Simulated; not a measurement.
Take a crystal in which Sb has been replaced by N on all its sites, with the cell rescaled by a rough guess (in some cases also distorted within its space group) and nothing relaxed:

```
Nb N
1.0
     3.19157    0.00000    0.00000
    -1.59579    2.76398    0.00000
     0.00000    0.00000    6.91911
Nb N
2 2
Direct
  0.00000 0.00000 0.50000
  0.00000 0.00000 0.00000
  0.66667 0.33333 0.75000
  0.33333 0.66667 0.25000
```

Level of theory: DFT PBE, scalar-relativistic, plane waves, PAW.

Settings: cutoff 420 eV, Γ-centred mesh 15×15×6 on the computed 4-atom cell, Gaussian smearing of 0.10 eV; no spin polarisation.

**Question.** Will this cell want to expand or contract, and how hard?

**Answer.** The pressure is -48.6 GPa (positive in compression), so the cell would contract.

**Question.** Is it a metal on this mesh?

**Answer.** Yes, a band crosses the Fermi level.

**Question.** What is its energy against the elements in their standard states?

**Answer.** +0.024 eV/atom at this unrelaxed geometry, with the elements in the same functional.

This form isn't the usual stable structure of the compound.

Cost: 3 timed runs behind this needed 4 to 11 s of wall time each, on one thread (processor not recorded). For example: PBE single point, 11 s. Launch command of the longest: `dft run input.yaml --threads 1 --pin off --max-ram 1331MiB --backend cpu --events-out ev --progress --plain --runs-dir out`. The program was a development build.
